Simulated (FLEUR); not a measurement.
**MnSe under changes of volume**

One of the cells (24.642 Å³/atom); the others are scaled copies at fixed shape and fractional positions:

```
Se Mn
1.0
     0.00000    2.91000    2.91000
     2.91000    0.00000    2.91000
     2.91000    2.91000    0.00000
Se Mn
1 1
Direct
  0.75000 0.75000 0.75000
  0.00000 0.00000 0.00000
```

* Program: FLEUR MaX-R8.1 (later development tree)
* Functional: LDA
* Potentials or basis: all-electron
* Basis: FLAPW
* Kmax: 4.58 1/bohr
* k mesh: 8 × 8 × 8
* Occupations: fermi-dirac, width 0.05 eV
* Spin: collinear spin, ferromagnetic start
* Starting moments: [0.0, 4.0] μB

| volume (Å³/atom) | energy over the lowest point (meV/atom) | moment (μB per cell) |
| --- | --- | --- |
| 23.164 | 0.00 | 4.59 |
| 23.656 | ? | ? |
| 24.642 | 19.98 | 4.80 |
| 25.628 | 42.88 | 4.87 |
| 26.121 | 57.57 | 4.90 |

Question: What does the run at 23.656 Å³/atom give?

Answer: Energy over the lowest point 4.66 meV/atom; moment 4.67 μB per cell.

Worked out: A Birch-Murnaghan fit of order 2 (a polynomial in V^(-2/3)) to the other rows has its minimum at 22.66 Å³/atom, just outside them, with B0 = V·E''(V) = 45 GPa. It gives 4.27 meV/atom at 23.656 Å³/atom, against the run's 4.66. A parabola through the other rows of the moment, of slope 0.152 μB per Å³/atom there, gives 4.67 μB, against the run's 4.67.

Energies are extrapolated to zero smearing.

Caveats: a cell with one magnetic atom can't hold antiferromagnetic order, which such compounds often take.

Cost: 5 timed runs behind this (LDA equation of state; inputs of 2 atoms) needed 3.6 to 4.2 min of wall time each (median 3.8 min), on one thread of Arm Neoverse V2. Launch command: `inpgen -f crystal.txt -profile fastHighL; fleur_MPI`. The hosts were shared with other jobs, which can slow a run.
